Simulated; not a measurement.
# GaN: from supercell energies to defect levels (Mg on the Ga site)

Level of theory: DFT PBE, scalar-relativistic, plane waves, PAW. (420 eV cutoff, 3×3×3 k-mesh, Gaussian smearing of 0.01 eV, collinear spin in charge 0 alone)

Host crystal, relaxed:

```xyz
2
Lattice="0.0000 2.2742 2.2742 2.2742 0.0000 2.2742 2.2742 2.2742 0.0000" Properties=species:S:1:pos:R:3 pbc="T T T"
Ga    0.0000    0.0000    0.0000
N     1.1371    1.1371    1.1371
```

The Mg on the Ga site was set at (0.000, 0.000, 0.000) of the host cell, in a supercell of 16 sites (188 Å³), relaxed at fixed cell in each charge q, from a start with the atoms near it displaced at random. The host's Kohn–Sham gap is 1.54 eV and its static dielectric constant 11.0 (mean). For each charge: the supercell's free energy over the neutral one with q electrons exchanged at the valence band top, F(q) − F(0) + qE_v; the image-charge term; and the term that aligns the potential far from the defect with the host's.

```csv
q,F(q) − F(0) + qE_v (eV),image charge (eV),alignment (eV)
0,0.000,0.000,0.000
-1,-0.347,0.330,0.334
```

Add the terms and find the levels between neighbouring charges, ε(q/q′) = [A(q′) − A(q)]/(q − q′), with and without the two corrections.

A(q): 0.000 eV for 0, 0.318 eV for -1.
```json
{"level": "(0/-1)", "corrected (eV over E_v)": "0.32", "uncorrected (eV)": "-0.35"}
```

As a check, a point charge in a simple cubic cell of this volume has q²αe²/(2εL) = 0.324 q² eV (e² = 14.40 eV Å, α = 2.837, L = 5.73 Å); the shape of the real cell can change it somewhat. The term grows as q², so it pushes donor levels down and acceptor levels up. The program doubts the alignment for q = -1, so levels beside it are uncertain by about that term.

Which of these charges is lowest with the Fermi level at the valence band top, at mid-gap and at the conduction band bottom?

The line A(q) + qE_F that lies lowest gives the charge: 0 at E_F = 0.00 eV, -1 at E_F = 0.77 eV, -1 at E_F = 1.54 eV. In charge 0 the cell has partly filled levels, from a carrier spread over the host's bands, a defect level that the small cell broadens into a band, or a degenerate defect level, so the levels beside it are doubtful. Without the alignment that the program doubts, the level (0/-1) would lie at -0.02 eV, outside the gap, so these runs don't decide whether the defect changes charge there. Charges beyond those computed could lie lower near the band edges.

The neutral defect forms at 1.13 eV with atoms taken from and returned to the elements. What are the formation energies at those three Fermi levels, and what share of sites would hold the defect at 1200 K with E_F at mid-gap, if the host still stood at that temperature?

E_f = E_f(0) + A(q) + qE_F = 1.13, 0.68, -0.09 eV. In the dilute limit the share is exp(−E_f/k_BT) = exp(−0.681/0.1034) = 1.4×10⁻³, leaving out degeneracy and vibrational entropy. A negative value marks a Fermi level that can't be reached at these chemical potentials: the defect would form first and pull it back. Both elements stand at their elemental potentials, a limit that the host or competing compounds often put out of reach. The small cell and the narrow Kohn–Sham gap leave errors of tenths of an eV or more, which change the share by orders of magnitude.

This zinc-blende form isn't the usual stable structure of the compound.

Cost: 3 runs of about 12 core-minutes in all, on Arm Neoverse V1 (shared hosts).